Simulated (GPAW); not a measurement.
# MoW (Cmmm) in GPAW: band structure with PBEsol

Aim: the band structure of MoW with PBEsol.

Everything below comes from runs of GPAW 26.7.0. Logs are shortened: lines on timing, memory, paths and dates and some standing lists are left out, and cuts for length are marked. The log counts tension as positive stress, the text compression.

## (1) Starting point

The structure is orthorhombic, space group Cmmm (No. 65). Conventional cell: a = 3.159 Å, b = 4.469 Å, c = 4.487 Å, α = 90.00°, β = 90.00°, γ = 90.00°. W (site symmetry mmm) is surrounded by 4 W at 2.74 Å and 4 Mo at 2.74 Å. Around Mo (site symmetry mmm) lie 4 Mo at 2.74 Å and 4 W at 2.74 Å.

The cell comes from a database or a generator and needn't be the stable form of this composition.

## (2) Band structure, PBEsol

run.py

```python
from ase import Atoms
from ase.dft.bandgap import bandgap
from ase.io import write
from ase.units import GPa
from gpaw import GPAW, PW, setup_paths

setup_paths.insert(0, '.')

atoms = Atoms(['W', 'Mo'],
              cell=[[1.5792827, -2.23429939, 0.0],
                    [1.5792827, 2.23429939, 0.0],
                    [0.0, 0.0, 4.48659404]],
              scaled_positions=[[0.5, 0.5, 0.5],
                                [0.0, 0.0, 0.0]],
              pbc=True)

calc = GPAW(mode=PW(600),
            xc='PBEsol',
            kpts={'size': (8, 8, 5), 'gamma': True},
            occupations={'name': 'fermi-dirac', 'width': 0.05},
            nbands=27,
            convergence={'density': 1e-05, 'energy': 1e-05},
            maxiter=150,
            txt='gpaw.txt')
atoms.calc = calc
energy = atoms.get_potential_energy()
forces = atoms.get_forces()
stress = atoms.get_stress()
calc.write('gs.gpw')
write('result.traj', atoms)
print(f'Energy: {energy:.6f} eV')
print('Forces (eV/A):')
print(forces.round(4))
print('Stress (GPa):', (stress / GPa).round(3))
print('Fermi level:', round(calc.get_fermi_level(), 4), 'eV')
print(f'Gap: {bandgap(calc)[0]:.4f} eV, direct: {bandgap(calc, direct=True)[0]:.4f} eV')

path = atoms.cell.bandpath('GXSRAZGYX1A1TY,ZT', npoints=60, eps=1e-4)
bs_calc = calc.fixed_density(kpts=path, symmetry='off', nbands=39,
                             convergence={'bands': 'CBM+6.0', 'eigenstates': 1e-6}, txt='bands.txt')
bs = bs_calc.band_structure()
bs.write('bs.json')
print(f'Gap on the path: {bandgap(bs_calc)[0]:.4f} eV')
```

Potentials or basis: PAW data sets generated in the run's folder for this functional, pw.

The run is started by

```bash
gpaw-setup -f PBEsol Mo W
OMP_NUM_THREADS=1 python run.py
```

gpaw.txt:

```text
__  _  _
 | _ |_)|_||  |
 |__||  | ||/\| - 26.7.0

Input parameters:
  mode=PW(ecut=600.0),
  convergence={'density': 1e-05, 'energy': 1e-05},
  kpts=MonkhorstPack(size=(8, 8, 5), gamma=True),
  maxiter=150,
  nbands=27,
  occupations=Occupations(name='fermi-dirac', width=0.05),
  xc=XC(name='PBEsol')

Diagonalizing LCAO Hamiltonian
Converting LCAO to pw mode

           W

       Mo

Atoms  # Å, Bohr magnetons
|   | symbol |        x |        y |        z |    initial magnetic moments |
|---|--------|----------|----------|----------|-----------------------------|
| 0 |      W | 1.579283 | 0.000000 | 2.243297 | ( 0.0000,  0.0000,  0.0000) |
| 1 |     Mo | 0.000000 | 0.000000 | 0.000000 | ( 0.0000,  0.0000,  0.0000) |

Unit cell  # Å
| periodic |        x |         y |        z |  lengths |     angles |
|----------|----------|-----------|----------|----------|------------|
|      yes | 1.579283 | -2.234299 | 0.000000 | 2.736097 |  90.000000 |
|      yes | 1.579283 |  2.234299 | 0.000000 | 2.736097 |  90.000000 |
|      yes | 0.000000 |  0.000000 | 4.486594 | 4.486594 | 109.491928 |

Number of symmetries: 8
Symmetry operations  # r_c * U_cc + t_c -> r_c
|   | kind |            matrix            |
|---|------|------------------------------|
| 0 |  E   |  1, 0, 0,  0, 1, 0,  0, 0, 1 |
| 1 |  σ   |  1, 0, 0,  0, 1, 0,  0, 0,-1 |
| 2 |  σ   |  0, 1, 0,  1, 0, 0,  0, 0, 1 |
| 3 |  C2  |  0, 1, 0,  1, 0, 0,  0, 0,-1 |
| 4 |  σ   |  0,-1, 0, -1, 0, 0,  0, 0, 1 |
| 5 |  C2  |  0,-1, 0, -1, 0, 0,  0, 0,-1 |
| 6 |  C2  | -1, 0, 0,  0,-1, 0,  0, 0, 1 |
| 7 |  i   | -1, 0, 0,  0,-1, 0,  0, 0,-1 |

BZ-sampling:
  Number of BZ points: 320
  Number of IBZ points: 63

  Monkhorst-Pack size: [8, 8, 5]
  Monkhorst-Pack shift: [0.0625, 0.0625, 0.0]

K-points  # in reciprocal-cell coordinates
|     |                                coordinates |     weight |
|-----|--------------------------------------------|------------|
|   0 | (  0.00000000,   0.00000000,   0.00000000) | 0.00312500 |
|   1 | (  0.00000000,   0.00000000,   0.20000000) | 0.00625000 |
|   2 | (  0.00000000,   0.00000000,   0.40000000) | 0.00625000 |
|   3 | (  0.12500000,  -0.12500000,   0.00000000) | 0.00625000 |
|   4 | (  0.12500000,  -0.12500000,   0.20000000) | 0.01250000 |
|   5 | (  0.12500000,  -0.12500000,   0.40000000) | 0.01250000 |
|   6 | (  0.12500000,   0.00000000,   0.00000000) | 0.01250000 |
|   7 | (  0.12500000,   0.00000000,   0.20000000) | 0.02500000 |
|   8 | (  0.12500000,   0.00000000,   0.40000000) | 0.02500000 |
|   9 | (  0.12500000,   0.12500000,   0.00000000) | 0.00625000 |
| ... |                                            |            |
|  62 | (  0.50000000,   0.50000000,   0.40000000) | 0.00625000 |

Plane wave coefficients: 1074
Cutoff: 600.0 eV

Spin-components: 1 (collinear spins)
Bands:           27
Projectors:      12
Spin-degeneracy: 2
Datatype:        complex128

Parallelization:
  kpt:    1
  domain: 1
  band:   1

Density:
  Valence electrons: 28.0
  Components: 1
  Grid points: [16 16 27]
  Charge: 0.0  # |e|

Potential:
  Grid points: [16 16 27]

species:
  W:
    name:    Tungsten
    Z:       74.0
    valence: 14
    core:    60
    charge:  0.0  # [|e|]
    compensation charges:
      type: gauss
      rc: 0.40  # [Å]
      lmax: 2
    cutoffs:
      filter: 2.36  # [Å]
      core: 3.02  # [Å]
    projectors
    | kind |    occ | energy [eV] | rcut [Å] |
    |------|--------|-------------|----------|
    |   5s |  2.000 |     -78.864 |    1.344 |
    |   6s |  2.000 |      -5.730 |    1.344 |
    |   5p |  6.000 |     -43.252 |    1.355 |
    |   6p |  0.000 |      -1.338 |    1.355 |
    |   5d |  4.000 |      -4.526 |    1.228 |
    |    d |        |      22.686 |    1.228 |

    Using partial waves for W as LCAO basis

  Mo:
    name:    Molybdenum
    Z:       42.0
    valence: 14
    core:    28
    charge:  0.0  # [|e|]
    compensation charges:
      type: gauss
      rc: 0.38  # [Å]
      lmax: 2
    cutoffs:
      filter: 2.16  # [Å]
      core: 1.42  # [Å]
    projectors
    | kind |    occ | energy [eV] | rcut [Å] |
    |------|--------|-------------|----------|
    |   4s |  2.000 |     -64.262 |    1.238 |
    |   5s |  1.000 |      -4.116 |    1.238 |
    |   4p |  6.000 |     -38.461 |    1.296 |
    |   5p |  0.000 |      -1.012 |    1.296 |
    |   4d |  5.000 |      -3.770 |    1.296 |
    |    d |        |      23.442 |    1.296 |

    Using partial waves for Mo as LCAO basis

Reference energy: -548717.482408  # eV

eigensolver:
  PPCG
  Converge bands: occupied
  niter=2

density mixing:
  MSR1-Mixer
  Pratt-step length: 0.05
  Maximum mixing coefficient: 0.75
  Old densities: 10
  SVD Regularization: 0.005
  Good broyden scale: 1.0
  Trust region scale: 1.0
  Backstep threshold: 4.0
  History deletion threshold: 6.0
  Fourier metric: weight=20.0, sigma=0.015

occupation numbers:
  Fermi-Dirac:
    width: 0.0500  # eV

poisson solver:
  ecut: 4800.0  # eV

xc functional:
  name: PBEsol with 2 nearest neighbor stencil

convergence criteria:
- Maximum integral of absolute [dens]ity change: 1e-05 electrons / valence electron
- Maximum [total energy] change in last 3 cyles: 1e-05 eV / valence electron
- Maximum integral of absolute [eigenst]ate change: 4e-08 eV^2 / valence electron
maximum number of iterations: 150

SCF iterations
|iter     | |      energy | eigst |  dens |
|---------|-|-------------|-------|-------|
|iter:   1| |  -26.204011 | +0.21 |       |
|iter:   2| |  -25.650894 | -2.29 | -1.05 |
|iter:   3| |  -24.687654 | -1.77 | -1.11 |
|iter:   4| |  -24.506049 | -2.08 | -1.43 |
|iter:   5| |  -24.507002 | -3.99 | -2.06 |
|iter:   6| |  -24.507364 | -4.41 | -2.32 |
|iter:   7| |  -24.507220 | -5.45 | -3.04 |
|iter:   8| |  -24.507221c| -7.01 | -3.81 |
|iter:   9| |  -24.507221c| -8.19c| -4.40 |
|iter:  10| |  -24.507221c| -8.47c| -5.13c|

Converged in 10 steps
Energy contributions relative to reference atoms: (reference = -548717.482408)

Energy contributions:
  Kinetic:         -11.146851
  Coulomb:           3.378291
  Zero:             -0.286497
  External:          0.000000
  Xc:              -16.448425
  Entropy:          -0.007478
  Spinorbit:         0.000000
  ----------------------------
  Free energy:     -24.510960
  Extrapolated:    -24.507221

dipole moment: (-11.849774, -0.000000, -16.832048)  # |e|*Ang

Fermi level: 13.738
Eigenvalues  # (at kpt = [0.000, 0.000, 0.000])
| band index |      eig [eV] | occ [0-2] |
|------------|---------------|-----------|
|          0 |       -60.058 |     2.000 |
|        ... |               |           |
|          6 |       -20.976 |     2.000 |
|          7 |       -20.786 |     2.000 |
|          8 |         5.265 |     2.000 |
|          9 |         8.257 |     2.000 |
|         10 |        10.417 |     2.000 |
|         11 |        12.522 |     2.000 |
[... 8 lines left out ...]
|         20 |        25.048 |     0.000 |
|         21 |        25.736 |     0.000 |
|        ... |               |           |
|         26 |        36.542 |     0.000 |

No gap
No difference between direct/indirect transitions

Forces  # eV/Ang
|        x |       y |       z |
|----------|---------|---------|
|  0.00000 | 0.00000 | 0.00000 |  # W    0
| -0.00000 | 0.00000 | 0.00000 |  # Mo   1

Stress tensor  # eV/Ang^3
|        x |        y |        z |
|----------|----------|----------|
| 0.036013 | 0.000000 | 0.000000 |
| 0.000000 | 0.027377 | 0.000000 |
| 0.000000 | 0.000000 | 0.047332 |

# Writing to gs.gpw (mode='')
```

stdout:

```text
Energy: -24.507221 eV
Forces (eV/A):
[[ 0.  0.  0.]
 [-0.  0.  0.]]
Stress (GPa): [5.77  4.386 7.583 0.    0.    0.   ]
Fermi level: 13.7378 eV
Gap: 0.0000 eV, direct: 0.0000 eV
Gap on the path: 0.0000 eV
```

bands.txt:

```text
Diagonalizing LCAO Hamiltonian
Converting LCAO to pw mode
convergence criteria:
- Maximum integral of absolute [eigenst]ate change: 1e-06 eV^2 / valence electron
maximum number of iterations: 150

SCF iterations
|iter     | |      energy | eigst |  dens |
|---------|-|-------------|-------|-------|
|iter:   1| |             | +0.47 |       |
[... 64 lines left out ...]
         [-0.15      ,  0.15      ,  0.5       ],
         [-0.2       ,  0.2       ,  0.5       ],
         [-0.25      ,  0.25      ,  0.5       ],
         [-0.3       ,  0.3       ,  0.5       ],
         [-0.35      ,  0.35      ,  0.5       ],
         [-0.4       ,  0.4       ,  0.5       ],
         [-0.45      ,  0.45      ,  0.5       ],
         [-0.5       ,  0.5       ,  0.5       ]])),
  maxiter=150,
  nbands=39,
  occupations=Occupations(name='fermi-dirac', width=0.05),
  symmetry=Symmetry(point_group=False, time_reversal=False),
  xc=XC(name='PBEsol')
```

Run time: 43 s. Hardware: 1 thread of Arm Neoverse V2, shared host; peak memory 0.26 GiB.

Results:

- Free energy: -24.5110 eV
- Pressure: -5.9 GPa
- Band gap along the path: none (metal or under the smearing width)

Levels at the corners of the path, in eV from the Fermi level:
```tsv
point	band 12	band 13	band 14	band 15	band 16	band 17
Γ	-1.22	-1.21	-1.17	1.16	1.67	1.81
X	-3.34	-0.71	1.82	1.85	2.28	2.75
S	-2.99	-1.96	-1.78	1.28	2.00	2.46
R	-3.31	1.03	1.41	1.67	2.02	2.68
A	-3.10	-3.10	-2.83	2.44	2.44	2.74
Z	-2.37	-1.72	-1.58	1.05	1.14	1.73
Γ	-1.22	-1.21	-1.17	1.16	1.67	1.81
Y	-3.32	1.23	1.87	2.67	4.25	4.54
X1	-3.34	-0.71	1.82	1.85	2.28	2.75
A1	-3.10	-3.10	-2.83	2.44	2.44	2.74
T	-3.37	-0.78	-0.45	0.23	0.37	4.35
Y	-3.32	1.23	1.87	2.67	4.25	4.54
Z	-2.37	-1.72	-1.58	1.05	1.14	1.73
T	-3.37	-0.78	-0.45	0.23	0.37	4.35
```

Caveat: spin-orbit coupling is left out, which moves the levels of the heavy elements.

## (3) The reference run

An earlier run on the cell as given: functional PBEsol; potentials or basis PAW data sets generated in the run's folder for this functional; cutoff 600 eV; basis pw; k mesh 10 × 10 × 6; occupations fermi-dirac, width 0.05 eV; no spin polarisation.

* Pressure: -6.1 GPa
* Band gap on the k mesh: none (metal or under the smearing width)
